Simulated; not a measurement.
YPt3, DFT, PBEsol, all-electron PAW with datasets made for the crystal, scalar-relativistic, run on 1 thread of Arm Neoverse V2 on a shared host.

The cell is COD entry 1538851, as deposited and not checked against the literature; nothing was relaxed. The listed cell was then made from it by scaling, straining or moving an atom.

Command: `dft run input.yaml --threads 1 --pin off --max-ram 4096MiB --backend cpu --events-out ev --progress --plain --runs-dir out`

```yaml
crystal:
  lattice:
    - [4.157622, 0.0, 0.0]
    - [0.0, 4.157622, 0.0]
    - [0.0, 0.0, 4.0761]
  atoms:
    - { symbol: "Y", position: [0.0, 0.0, 0.0] }
    - { symbol: Pt, position: [0.0, 0.5, 0.5] }
    - { symbol: Pt, position: [0.5, 0.0, 0.5] }
    - { symbol: Pt, position: [0.5, 0.5, 0.0] }
kpoints:
  mp_grid: { grid: [8, 8, 8] }
scf:
  occupations: { method: fermi_dirac, width: 0.08 }
hamiltonian:
  xc: pbesol
  pseudopotentials: { kind: all_electron, datasets: crystal }
output:
  forces: true
  stress: true
  eigenvalues: true
  efg: { contact_densities: true }
```

Question: How large is the problem that the program sets up?

Answer: 75 irreducible k-points, 683 plane waves at Γ, 41 bands.

Question: About how long does it take, and how much memory does it use?

Answer: 35 s of wall time for 12 SCF iterations, with a peak of 0.94 GiB. Times on shared machines scatter by tens of per cent.

Question: And the same cell and mesh by PAW with the default files, asked for forces, stress, eigenvalues, efg, on the same hardware?

Answer: 9.2 s, peak memory 0.49 GiB.
